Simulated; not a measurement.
A crystal relaxed with r2SCAN+rVV10 has space group P3_221 (No. 154) and a = 4.160 Å, c = 9.536 Å.

| atom | site | x | y | z |
| --- | --- | --- | --- | --- |
| Xx | 3a | 0.2770 | 0.0000 | 0.6667 |
| S | 3b | 0.5076 | 0.0000 | 0.1667 |

r2SCAN gives an indirect gap of 1.66 eV, from k = (-0.083, 0.083, 3/8) to Γ; the least direct gap is 1.70 eV at Γ. The HSE06 gap is indirect, 2.21 eV (k = (-0.083, 0.083, 3/8) to Γ), below the direct gap of 2.26 eV at Γ. PBE0 gives an indirect gap of 2.87 eV, from k = (-0.083, 0.083, 3/8) to Γ; the least direct gap is 2.93 eV at Γ. Meshes: r2SCAN 12×12×4, HSE06 6×6×2, PBE0 6×6×2. r2SCAN's ε∞ is 7.1 along x and y, 8.8 along z.

Q: Which element is Xx?
A. Hg
B. Mg
C. Zn
D. Cd

A: A. Xx is Hg: HgS (P3_221) from a database structure. Hg has 2 S at 2.39 Å; S has 2 Hg at 2.39 Å.

No spin polarisation and no zero-point or thermal motion.

Spin-orbit coupling is left out; in compounds of Pb, Bi, Tl or Hg it can lower a gap by up to about 1 eV, split its edges or invert the bands.

Where an edge lies off the special points, it is a point of the mesh or the k point where a search put PBE's edge or least direct gap, reused for the other functionals, whose own edges may lie a little apart.

Coordinates of k points refer to the reciprocal vectors of the primitive cell of the runs.

The meshes of the hybrids are coarse, so their gaps aren't converged to the digits shown.

Time and hardware: 8 timed runs behind this (inputs of 6 atoms) took 17 s to 4.4 min of wall time each (median 44 s), on 2 threads of AMD EPYC 7R13 (Zen 3), plus one NVIDIA H100 GPU for 2 of the runs. For example: PBE band structure, 25 s on 2 threads; r2SCAN+rVV10 relaxation, 1.7 min on 2 threads. This isn't a like-for-like benchmark. The hosts were shared, and the program was a development build.
